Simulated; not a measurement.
**Sn2S3, one structure, two calculations**

Cell: a structure deposited in the COD whose atoms were relaxed with PBE, the cell held.

Space group Pnma (No. 62); a = 8.8640, b = 3.7470, c = 14.0200 Å.

| site | Wyckoff | site symmetry | x | y | z |
| --- | --- | --- | --- | --- | --- |
| Sn1 | 4c | .m. | 0.1663 | 0.2500 | 0.9478 |
| Sn5 | 4c | .m. | 0.4902 | 0.7500 | 0.8303 |
| S9 | 4c | .m. | 0.2891 | 0.2500 | 0.7857 |
| S13 | 4c | .m. | 0.9806 | 0.7500 | 0.8919 |
| S17 | 4c | .m. | 0.3426 | 0.7500 | 0.0059 |

One atom of each set is listed.

First run. The numbers come from a DFT calculation (PBE, plane waves and PAW, scalar-relativistic, 420 eV cutoff, Γ-centred 4×9×3 k-points, Fermi–Dirac smearing 0.02 eV).

```tsv
site	V_zz (10²¹ V/m²)	η
Sn1	-2.77	0.73
Sn5	-12.22	0.73
S9	5.27	0.05
S13	-3.75	0.31
S17	-5.61	0.90
```

Second run. The same atoms and settings, except that the functional is r2SCAN and the cutoff is 500 eV.

Task: What does the second run give?

Result: 

| site | V_zz | η | change of V_zz |
| --- | --- | --- | --- |
| Sn1 | -2.79 | 0.72 | -0.02 |
| Sn5 | -13.45 | 0.69 | -1.23 |
| S9 | 5.23 | 0.07 | -0.04 |
| S13 | -3.90 | 0.25 | -0.15 |
| S17 | -5.52 | 0.95 | +0.09 |

The largest change of V_zz is on Sn5, from -12.22 to -13.45. In per cent, |V_zz| changes by +1 to +10 on Sn, -2 to +4 on S (all sites that start above 0.5). Isomer shifts (Sn against SnO₂, from the density at the nucleus and a line fitted to measured compounds for each functional; the lines scatter by about 0.1 mm/s, so smaller changes between functionals mean little): Sn1 1.14 → 1.13 mm/s; Sn5 3.52 → 3.55 mm/s.

Without spin–orbit coupling (the program notes it for Sn) the gradients can shift by some per cent, and by up to a factor of two, as the program warns.
For the second run: The largest force is 0.3 eV/Å, so the atoms aren't at the calculated equilibrium and relaxing them would move these values. With these PAW files V_zz is typically within 2 to 3 % of all-electron values, but misses above 10 % occur on Sn.

Run times: of two timed runs behind this (inputs of 20 atoms), the shorter took 86 s of wall time and the longer 2.9 min, on 4 threads of Arm Neoverse V1. Launch command: `dft run input.yaml --threads 4 --pin off --max-ram 8192MiB --backend cpu --events-out ev --progress --plain --runs-dir out`. The hosts were shared with other jobs. The program was a development build.
